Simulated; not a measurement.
A first try at a relaxation of cell and ions of SnO, space group Cmce, using the DFT code, driven from Python.

Input file `sno.xyz`:
```text
8
Lattice="2.736912 -2.737796 0.0 2.736912 2.737796 0.0 0.0 0.0 10.22196" Properties=species:S:1:pos:R:3 pbc="T T T"
Sn    2.73691200   -1.29523486    8.83032192
Sn    2.73691200    1.29523486    1.39163808
Sn    2.73691200   -1.44256114    3.71934192
Sn    2.73691200    1.44256114    6.50261808
O     1.36845600   -0.06540047    2.55549000
O     4.10536800    0.06540047    7.66647000
O     1.36845600    0.06540047    7.66647000
O     4.10536800   -0.06540047    2.55549000
```

`vcrelax_sno.py`
```python
from dataclasses import dataclass
import warnings

import dft as az
from ase import Atoms
from ase.data import atomic_numbers
from ase.io import write
import matplotlib.pyplot as plt
import numpy as np
import spglib


@dataclass(frozen=True)
class RunConfig:
    functional: str = "lda"
    mesh: tuple[int, ...] = (6, 6, 2)
    smearing: str = "Fixed"


settings = RunConfig()

def edges_and_angles(cell):
    cell = np.asarray(cell)
    a, b, c = np.linalg.norm(cell, axis=1)
    cosines = cell[1] @ cell[2] / (b * c), cell[0] @ cell[2] / (a * c), cell[0] @ cell[1] / (a * b)
    return (a, b, c, *np.degrees(np.arccos(cosines)))


def main() -> None:
    warnings.simplefilter("ignore", az.DeckWarning)

    xtal = az.Crystal.from_extxyz("sno.xyz")

    calc = (
        xtal.calculation()
        .functional(settings.functional)
        .basis(16 * az.Ha)
        .kpoints(*settings.mesh)
        .occupations(settings.smearing)
        .relax(fix_cell=["shape"], stress_tolerance=0.05)
        .density_of_states(method="smearing", broadening_width=0.3, nscf_kmesh_spacing=0.24)
        .band_table()
    )
    steps = []


    def collect(event):
        if event["event"] == "relax_step":
            steps.append(event["data"])


    res = calc.session().plan().execute(on_event=collect)
    summary = res.report
    print("step   energy (eV)     max comp. (eV/A)   P (GPa)  SCF")
    for s in steps:
        print(f"{s['step']:4d} {s['lagrangian_ev']:15.5f} {s['allowed_force_max_ev_ang']:12.4f} {s['pressure_gpa']:10.3f} {s['n_scf']:5d}")

    first, last = steps[0], steps[-1]
    symbols = [site.symbol for site in res.lattice.sites]
    print(f"energy gained {first['lagrangian_ev'] - last['lagrangian_ev']:.4f} eV in {len(steps) - 1} steps")
    for label, vectors in (("before", first["cell_ang"]), ("after", res.lattice.cell_ang)):
        print(label, "a b c (A) {:.4f} {:.4f} {:.4f}  angles {:.2f} {:.2f} {:.2f}".format(*edges_and_angles(vectors)), f" V = {abs(np.linalg.det(vectors)):.3f} A^3")
    print("final stress xx yy zz (GPa, compression positive):", np.round(np.diag(summary["stress_gpa"]), 3) + 0.0)

    relaxed = Atoms(symbols, positions=[site.position_ang for site in res.lattice.sites], cell=res.lattice.cell_ang, pbc=True)
    write("relaxed.extxyz", relaxed, format="extxyz")

    fig, (top, bottom) = plt.subplots(2, 1, sharex=True, figsize=(4.5, 4))
    top.plot([s["lagrangian_ev"] - last["lagrangian_ev"] for s in steps], "o-")
    top.set_ylabel("E - E(final) (eV)")
    bottom.semilogy([max(s["allowed_force_max_ev_ang"], 1e-6) for s in steps], "s-")
    bottom.set(xlabel="step", ylabel="largest force (eV/A)")
    fig.tight_layout()
    fig.savefig("relax.png", dpi=100)

    print("atom   start x y z (A)              end x y z (A)")
    for symbol, a, b in zip(symbols, first["positions_ang"], last["positions_ang"]):
        print(f"{symbol:3s}", " ".join(f"{v:8.4f}" for v in a), "  ", " ".join(f"{v:8.4f}" for v in b))

    fractions = [site.position_frac for site in res.lattice.sites]
    numbers = [atomic_numbers[s] for s in symbols]
    for tolerance in (1e-3, 1e-2, 1e-1):
        print(f"space group at {tolerance} A:", spglib.get_spacegroup((res.lattice.cell_ang, fractions, numbers), symprec=tolerance))

    energy = summary["free_energy_ev"]
    print("F of the SnO cell: {:.6f} eV = {:.6f} Ry = {:.6f} Ha".format(energy, energy / 13.605693, energy / 27.211386))
    print("Fermi level {:.4f} eV, {} k-points, {} symmetry operations".format(summary["fermi_energy_ev"], summary["n_kpoints"], summary["n_symmetry_ops"]))

    dos = res.density_of_states()
    energy = np.asarray(dos.energies_ev) - dos.fermi_ev
    top = min(levels[-1] for levels in summary["eigenvalues_ev"]) - dos.fermi_ev  # the computed bands end here
    fig, ax = plt.subplots(figsize=(5, 3.2))
    for spin, channel in enumerate(dos.channels):
        ax.plot(energy, (-1) ** spin * np.asarray(channel.g_bin_mean_per_ev), lw=1)
    ax.axvline(0, color="k", ls=":")
    ax.set(xlim=(-10, min(8, top)), xlabel="E - E_F (eV)", ylabel="states/eV", title="SnO")
    fig.tight_layout()
    fig.savefig("dos.png", dpi=100)
    print("states below E_F:", round(float(np.interp(0.0, energy, dos.spin_summed_integrated)), 3))


if __name__ == "__main__":
    main()
```

```console
$ python vcrelax_sno.py
RunWarning: iter 1: σ=0 fill of 40 bands saw a band overlap (occupied 10.4694 eV > unoccupied 10.0355 eV) — on an unconverged iterate often a transient of an unconverged empty band; one that stands [...]
RunWarning: the bands overlap at the fill by count (40 filled at each k-point of a channel): the highest filled level, 9.975614 eV at k-index 0, stands 0.0122 eV over the lowest empty one, 9.963419 [...]
step   energy (eV)     max comp. (eV/A)   P (GPa)  SCF
   1    -25739.32036       0.6877     -6.563     7
   2    -25739.58989       0.2410      0.991     7
   3    -25739.62009       0.0947      0.471     7
   4    -25739.63308       0.0556     -0.092     6
   5    -25739.63295       0.0012      0.003     5
   6    -25739.61343       0.0050     -0.204     6
   7    -25739.61514       0.0003      0.012     5
   8    -25739.61389       0.0003      0.004     5
energy gained 0.2935 eV in 7 steps
before a b c (A) 3.8712 3.8712 10.2220  angles 90.00 90.00 90.02  V = 153.188 A^3
after a b c (A) 3.7381 3.7381 9.8705  angles 90.00 90.00 90.02  V = 137.926 A^3
final stress xx yy zz (GPa, compression positive): [ 0.891  0.835 -1.715]
atom   start x y z (A)              end x y z (A)
Sn    2.7369  -1.2952   8.8303      2.6428  -1.3219   8.5653
Sn    2.7369   1.2952   1.3916      2.6428   1.3219   1.3053
Sn    2.7369  -1.4426   3.7193      2.6428  -1.3218   3.6300
Sn    2.7369   1.4426   6.5026      2.6428   1.3218   6.2405
O     1.3685  -0.0654   2.5555      1.3214   0.0001   2.4676
O     4.1054   0.0654   7.6665      3.9642  -0.0001   7.4029
O     1.3685   0.0654   7.6665      1.3214  -0.0001   7.4029
O     4.1054  -0.0654   2.5555      3.9642   0.0001   2.4676
space group at 0.001 A: Cmme (67)
space group at 0.01 A: P4/nmm (129)
space group at 0.1 A: P4/nmm (129)
F of the SnO cell: -25739.613894 eV = -1891.826744 Ry = -945.913372 Ha
Fermi level 9.9756 eV, 26 k-points, 8 symmetry operations
states below E_F: 79.956
```
(Warnings from the package without file and line, shortened, repeats left out.)

The script ran to its end, but the result can't be trusted. Why?

The fault: fixed occupations, though the bands overlap at this level of theory. The correction:

```diff
--- before
+++ after
@@ -16,3 +16,4 @@
     mesh: tuple[int, ...] = (6, 6, 2)
-    smearing: str = "Fixed"
+    smearing: str = "fermi_dirac"
+    width_ev: float = 0.1
 
@@ -38,3 +39,3 @@
         .kpoints(*settings.mesh)
-        .occupations(settings.smearing)
+        .occupations(settings.smearing, width=settings.width_ev)
         .relax(fix_cell=["shape"], stress_tolerance=0.05)
```

The mended script runs so:

```console
$ python vcrelax_sno.py
step   energy (eV)     max comp. (eV/A)   P (GPa)  SCF
   1    -25739.32120       0.6828     -6.575     7
   2    -25739.60808       0.1876      0.771     7
   3    -25739.62993       0.0944      0.579     6
   4    -25739.63572       0.0219     -0.590     7
   5    -25739.64441       0.0356     -0.016     5
   6    -25739.64404       0.0004      0.007     5
   7    -25739.62390       0.0044     -0.210     7
   8    -25739.62579       0.0016      0.013     5
   9    -25739.62422       0.0018      0.003     6
energy gained 0.3030 eV in 8 steps
before a b c (A) 3.8712 3.8712 10.2220  angles 90.00 90.00 90.02  V = 153.188 A^3
after a b c (A) 3.7301 3.7301 9.8494  angles 90.00 90.00 90.02  V = 137.041 A^3
final stress xx yy zz (GPa, compression positive): [ 0.996  0.939 -1.927]
atom   start x y z (A)              end x y z (A)
Sn    2.7369  -1.2952   8.8303      2.6372  -1.3190   8.5542
Sn    2.7369   1.2952   1.3916      2.6372   1.3190   1.2952
Sn    2.7369  -1.4426   3.7193      2.6372  -1.3190   3.6295
Sn    2.7369   1.4426   6.5026      2.6372   1.3190   6.2199
O     1.3685  -0.0654   2.5555      1.3186  -0.0001   2.4623
O     4.1054   0.0654   7.6665      3.9557   0.0001   7.3870
O     1.3685   0.0654   7.6665      1.3186   0.0001   7.3870
O     4.1054  -0.0654   2.5555      3.9557  -0.0001   2.4623
space group at 0.001 A: Cmme (67)
space group at 0.01 A: P4/nmm (129)
space group at 0.1 A: P4/nmm (129)
F of the SnO cell: -25739.624216 eV = -1891.827503 Ry = -945.913752 Ha
Fermi level 10.1068 eV, 26 k-points, 8 symmetry operations
states below E_F: 79.996
```

File `relaxed.extxyz` afterwards:
```text
8
Lattice="2.6371525008674306 -2.6380042793720984 0.0 2.6371525008674306 2.6380042793720984 0.0 0.0 0.0 9.849373080963815" Properties=species:S:1:pos:R:3 pbc="T T T"
Sn       2.63715250      -1.31903070       8.55420272
Sn       2.63715250       1.31903070       1.29517036
Sn       2.63715250      -1.31897358       3.62951618
Sn       2.63715250       1.31897358       6.21985690
O        1.31857625      -0.00008576       2.46234327
O        3.95572875       0.00008576       7.38702981
O        1.31857625       0.00008576       7.38702981
O        3.95572875      -0.00008576       2.46234327
```

Total energies depend on the potentials; only differences at equal settings carry meaning. A total without «per atom» is that of the whole cell that was run. The count of states below the Fermi level is interpolated on the energy grid. The mesh is modest for a metal, so energies can be off by several to tens of meV an atom and pressures by half a GPa or more; differences at equal mesh fare better. Only differences from the Fermi energy are physical; the zero of the scale is a convention. Energies along a relaxation are free energies. Rows at an unchanged volume are solved on a plane-wave basis chosen afresh for that cell, so the energy can jump there; the script counts such rows among its steps. Edges and angles are those of the cell as typed, here a primitive one, not of the conventional cell. The cell relaxed to the group P4/nmm; tensors and edges are in the axes of the typed cell. The structure comes from a database of computed cells and needn't be a stable or known phase. The computed bands are complete only to about 4.1 eV above the Fermi level; beyond that the density of states is undercounted. Wall time of the script: 2.3 min on 1 thread of Arm Neoverse V1, with other jobs on the host, peak memory 0.6 GiB.
